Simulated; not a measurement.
**HfOs: moving Hf off its site**

HfOs, Pm-3m, a = 3.239 Å (as given, not relaxed at this level: -3.2 GPa). The structure is a COD entry; whether it is the stable form wasn't checked. The program: PBEsol, PAW, 420 eV, Γ-centred 14×14×14 mesh on 2 atoms, Gaussian smearing 0.15 eV; no spin polarisation.

```yaml
crystal:
  lattice:
    - [3.23900, 0.00000, 0.00000]
    - [0.00000, 3.23900, 0.00000]
    - [0.00000, 0.00000, 3.23900]
  atoms:
    - { symbol: Hf, position: [0.00000, 0.00000, 0.00000] }
    - { symbol: Os, position: [0.50000, 0.50000, 0.50000] }
```

Atom 1 (Hf) moves by x along the unit vector (0.707, -0.707, 0.000), with its periodic images; all else is held. y is the free energy of the cell over the start, F the force along the path summed over the moved atoms. Symmetry makes y even in x.

```tsv
x (Å)	y (meV)	F (eV/Å)
-0.1000	?	?
-0.0500	9.76	0.39
0.0000	0.00	0.00
0.0125	0.61	-0.10
0.0250	2.44	-0.20
0.0375	5.49	-0.29
0.0625	15.26	-0.49
0.0750	22.01	-0.59
0.0875	30.00	-0.69
```

**Question.** Fit y = c2 x² + c4 x⁴ to the energies of the other rows, give the force constant, and predict energy and force of the missing row.

**Answer.** Least squares on the rows shown. y = 3896.9 x² + 2794.3 x⁴. The force constant is 2 c2 = 7.79 eV/Å², for the cell as given, at -3.2 GPa (for all images moving together, not for a lone atom). With two atoms in a cubic cell this is the optical mode at Γ (in a metal it hangs on mesh and smearing): ω = 521.5 √(2 c2/μ) = 152 cm⁻¹ for μ = 92.09 u. The force −dy/dx at the missing row is 0.79 eV/Å (computed 0.79). At x = -0.1000 the fit asked for gives 39.25 meV. The run gave 39.24 meV, so the fit is 0.01 meV too high, a small miss on the scale of the series.

Spin–orbit coupling is left out, which can shift energies with elements as heavy as these.

Run times: 9 of the runs behind this (PBEsol single point; inputs of 2 atoms) took 4.8 to 59 s of wall time each (median 38 s), on one thread of Arm Neoverse V2. Launch command: `dft run input.yaml --threads 1 --pin off --max-ram 2560MiB --backend cpu --events-out ev --progress --plain --runs-dir out`. The hosts were shared with other jobs. The program was a development build.
